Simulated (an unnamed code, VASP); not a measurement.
## Two plane-wave programs on BeH2O2

Contents of POSCAR:

```
BeH2O2
1.0
    4.4652433500      0.0000000000      0.0000000000
    0.0000000000      4.6113411200      0.0000000000
    0.0000000000      0.0000000000      6.9585260600
Be H O
4 8 8
Direct
    0.9586685300      0.1931576700      0.8729665100
    0.5413314700      0.8068423300      0.3729665100
    0.4586685300      0.3068423300      0.1270334900
    0.0413314700      0.6931576700      0.6270334900
    0.7257213900      0.5943794500      0.9226295200
    0.7742786100      0.4056205500      0.4226295200
    0.2257213900      0.9056205500      0.0773704800
    0.2742786100      0.0943794500      0.5773704800
    0.6405571400      0.9126143000      0.7142285800
    0.8594428600      0.0873857000      0.2142285800
    0.1405571400      0.5873857000      0.2857714200
    0.3594428600      0.4126143000      0.7857714200
    0.8250144300      0.6095151300      0.4451202000
    0.6749855700      0.3904848700      0.9451202000
    0.3250144300      0.8904848700      0.5548798000
    0.1749855700      0.1095151300      0.0548798000
    0.8396196300      0.8972877300      0.7734020900
    0.6603803700      0.1027122700      0.2734020900
    0.3396196300      0.6027122700      0.2265979100
    0.1603803700      0.3972877300      0.7265979100
```

INCAR.step1

```
SYSTEM = BeH2O2
ALGO = Normal
EDIFF = 1E-4
ENCUT = 520
GGA = PE
ISMEAR = -1
LASPH = .True.
LCHARG = .False.
LREAL = Auto
LWAVE = .True.
NBANDS = 48
NELM = 100
PREC = Accurate
SIGMA = 0.02
```

File INCAR.step2:

```
SYSTEM = BeH2O2
ALGO = Normal
EDIFF = 1E-8
ENCUT = 520
ISIF = 2
ISMEAR = -1
ISTART = 1
LASPH = .True.
LCHARG = .False.
LEFG = .True.
LMIXTAU = .True.
LREAL = Auto
LWAVE = .False.
METAGGA = R2SCAN
NBANDS = 48
NELM = 100
PREC = Accurate
SIGMA = 0.02
```

KPOINTS

```
k-points
0
Gamma
  6 5 4
  0 0 0
```

Input for the unnamed code:

```yaml
crystal:
  lattice:
    - [4.46524335, 0.0, 0.0]
    - [0.0, 4.61134112, 0.0]
    - [0.0, 0.0, 6.95852606]
  atoms:
    - { symbol: Be, position: [0.95866853, 0.19315767, 0.87296651] }
    - { symbol: Be, position: [0.54133147, 0.80684233, 0.37296651] }
    - { symbol: Be, position: [0.45866853, 0.30684233, 0.12703349] }
    - { symbol: Be, position: [0.04133147, 0.69315767, 0.62703349] }
    - { symbol: H, position: [0.72572139, 0.59437945, 0.92262952] }
    - { symbol: H, position: [0.77427861, 0.40562055, 0.42262952] }
    - { symbol: H, position: [0.22572139, 0.90562055, 0.07737048] }
    - { symbol: H, position: [0.27427861, 0.09437945, 0.57737048] }
    - { symbol: H, position: [0.64055714, 0.9126143, 0.71422858] }
    - { symbol: H, position: [0.85944286, 0.0873857, 0.21422858] }
    - { symbol: H, position: [0.14055714, 0.5873857, 0.28577142] }
    - { symbol: H, position: [0.35944286, 0.4126143, 0.78577142] }
    - { symbol: O, position: [0.82501443, 0.60951513, 0.4451202] }
    - { symbol: O, position: [0.67498557, 0.39048487, 0.9451202] }
    - { symbol: O, position: [0.32501443, 0.89048487, 0.5548798] }
    - { symbol: O, position: [0.17498557, 0.10951513, 0.0548798] }
    - { symbol: O, position: [0.83961963, 0.89728773, 0.77340209] }
    - { symbol: O, position: [0.66038037, 0.10271227, 0.27340209] }
    - { symbol: O, position: [0.33961963, 0.60271227, 0.22659791] }
    - { symbol: O, position: [0.16038037, 0.39728773, 0.72659791] }
kpoints:
  mp_grid: { grid: [6, 5, 4] }
scf:
  occupations: { method: fermi_dirac, width: 0.02 }
hamiltonian:
  xc: r2scan
  pseudopotentials: { kind: paw }
output:
  forces: true
  stress: true
  populations: true
  efg:
    quadrupole_moments_barn: { Be: 0.05288, H: 0.00285783, O: -0.02558 }
    contact_densities: true
```

Alike in both runs: task electric field gradients; functional r2SCAN; k mesh 6 × 5 × 4; occupations fermi-dirac, width 0.02 eV; no spin polarisation.

|  | VASP | unnamed code |
| --- | --- | --- |
| version | VASP 6.6.1 | unnamed code |
| potentials or method | VASP PAW PBE potentials, release 64 (Be, H, O) | plane-wave PAW, scalar-relativistic |
| plane-wave cutoff (eV) | 520 | 500 |
| valence electrons in the cell | 64 | 64 |

|  | VASP | unnamed code | unnamed code less VASP |
| --- | --- | --- | --- |
| gap on the k mesh at the Fermi level (eV) | 6.35 | 6.37 | +0.021 |
| pressure (GPa) | 0.0 | -0.3 | -0.25 |
| largest component of the traceless stress (GPa) | 0.10 | 0.25 | +0.156 |
| rms of the force components (eV/Å) | 0.016 | 0.067 | +0.0503 |
| Vzz of the field gradient on the site that differs most (V/Å²) | 100.9 | 103.6 | +2.65 |

Atom by atom the forces differ by 0.064 eV/Å (rms over components).

Caveats: the PAW data sets were made with another functional, which shifts forces and pressure a little (VASP); an odd mesh through Γ misses points on the zone boundary, where band edges often lie. r2SCAN opens gaps a little over a GGA but as a rule still falls short of measured ones.

How long it took:

|  | unnamed code | VASP |
| --- | --- | --- |
| wall time | 76 s | not given |
| run on | 1 thread | 1 core |
| processor | Arm Neoverse V2 | Intel Xeon 6975P-C (Granite Rapids) |
| launch command | `dft run input.yaml --threads 1 --pin off --max-ram 2560MiB --backend cpu --events-out ev --progress --plain --runs-dir out` | `mpirun -np 1 vasp_std > vasp.out` |

Each run was timed once on a host shared with other jobs, which can slow it. A run may also have computed things that aren't shown. The unnamed code was a development build. These times show the scale of the cost.
